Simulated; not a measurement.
**TiPd across functionals**

```yaml
crystal:
  lattice:
    - [3.18000, 0.00000, 0.00000]
    - [0.00000, 3.18000, 0.00000]
    - [0.00000, 0.00000, 3.18000]
  atoms:
    - { symbol: Ti, position: [0.50000, 0.50000, 0.50000] }
    - { symbol: Pd, position: [0.00000, 0.00000, 0.00000] }
```

Atoms are numbered in the order listed.

The cell is COD entry 1523469, as deposited and not checked against the literature; nothing was relaxed.

Spin polarisation is left out, and whether a magnetic state lies lower isn't shown here.

One fixed cell is solved with several functionals by PAW with the default files, scalar-relativistically. A positive pressure means that the functional wants a larger cell.

The PAW files were made with PBE; their cores are remade for each functional.

The runs use a Γ-centred 13×13×13 k mesh, Fermi–Dirac smearing of 0.08 eV, cutoff 420 eV, no spin polarisation.

Cutoffs: PBE 420 eV, LDA 420 eV, PBEsol 420 eV, r²SCAN 500 eV.

Problem. One of the runs gave P (GPa) = -0.43, lowest level at Γ above −25 eV, from the valence-band top or, without a gap, the Fermi level (eV) = -7.29. Which setting was it?
A. LDA
B. r²SCAN
C. PBE
D. PBEsol

Solution. C. The full set:
| setting | P (GPa) | lowest level at Γ above −25 eV, from the valence-band top or, without a gap, the Fermi level (eV) |
| --- | --- | --- |
| PBE | -0.43 | -7.29 |
| LDA | -11.48 | -7.28 |
| PBEsol | -6.82 | -7.32 |
| r²SCAN | -3.54 | -7.72 |

Run times: 4 timed runs behind this (inputs of 2 atoms) took 4 to 13 s of wall time each, on one thread of Arm Neoverse V2. Launch command: `dft run input.yaml --threads 1 --pin off --max-ram 2048MiB --backend cpu --events-out ev --progress --plain --runs-dir out`. The hosts were shared, so the times are rough. The program was a development build.
